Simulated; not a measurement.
A calculation with the program of SnS2 (Berndtite-2T) (native input, structure typed inline):

The input input.yaml:

```yaml
crystal:
  lattice:
    - [3.639, 0.0, 0.0]
    - [-1.8195, 3.1514664444, 0.0]
    - [0.0, 0.0, 5.868]
  atoms:
    - { symbol: Sn, position: [0.029641, 0.011031, 0.005877] }
    - { symbol: S, position: [0.673979, 0.301871, 0.748834] }
    - { symbol: S, position: [0.317249, 0.643503, 0.266918] }
hamiltonian:
  xc: r2scan
  pseudopotentials: { kind: paw_fr }
magnetization:
  noncollinear: true
  spin_orbit: true
kpoints:
  mp_grid: { grid: [7, 7, 4] }
scf:
  occupations: { method: methfessel_paxton, width: 0.1 }
output:
  forces: true
  stress: true
  eigenvalues: true
  write_density: true
  write_potential: true
  elf: true
  volumetric_format: npy
```

Potentials or basis: built-in PAW.

Run with:

```bash
$ dft run input.yaml --threads 2 --pin off --max-ram 5120MiB --backend cpu --events-out ev --progress --plain --runs-dir out
```

The cell isn't the ideal one: atoms moved at random, drawn with an rms of 0.15 Å.

Question: Write the same calculation in another form: native input, Cartesian positions.

Answer: As run:

input.yaml

```yaml
crystal:
  lattice:
    - [3.639, 0.0, 0.0]
    - [-1.8195, 3.1514664444, 0.0]
    - [0.0, 0.0, 5.868]
  atoms:
    - { symbol: Sn, position_ang: [0.087792694, 0.034763826, 0.034486236] }
    - { symbol: S, position_ang: [1.903355296, 0.951336327, 4.394157912] }
    - { symbol: S, position_ang: [-0.016384597, 2.027978111, 1.566274824] }
hamiltonian:
  xc: r2scan
  pseudopotentials: { kind: paw_fr }
magnetization:
  noncollinear: true
  spin_orbit: true
kpoints:
  mp_grid: { grid: [7, 7, 4] }
scf:
  occupations: { method: methfessel_paxton, width: 0.1 }
output:
  forces: true
  stress: true
  eigenvalues: true
  write_density: true
  write_potential: true
  elf: true
  volumetric_format: npy
```

Potentials or basis: built-in PAW.

The run is started by

```console
$ dft run input.yaml --threads 2 --pin off --max-ram 5120MiB --backend cpu --events-out ev --progress --plain --runs-dir out
```

Both were run:

|  | native input, structure typed inline | native input, Cartesian positions |
| --- | --- | --- |
| Pressure | 0.2 GPa | 0.2 GPa |
| Largest force | 0.759 eV/Å | 0.759 eV/Å |
| Band gap on the k mesh | 1.59 eV, indirect (least direct gap 2.06 eV) | 1.59 eV, indirect (least direct gap 2.06 eV) |
| Net moment | 0.00 μB per cell | 0.00 μB per cell |
| Absolute moment | 0.00 μB per cell | 0.00 μB per cell |

Keys that steer only the numerical path or the files written may differ.

Caveat: odd divisions of the mesh miss points on the zone boundary, where band edges often lie, so the gap on the mesh can be too wide; the PAW data sets come from PBE, with cores solved anew for the run's functional, which leaves a small shift of forces and pressure.

Timing: two timed runs behind this (inputs of 3 atoms) needed 60 s of wall time each, on 2 threads of Arm Neoverse V2. The hosts were shared, so the times are rough. The program was a development build.
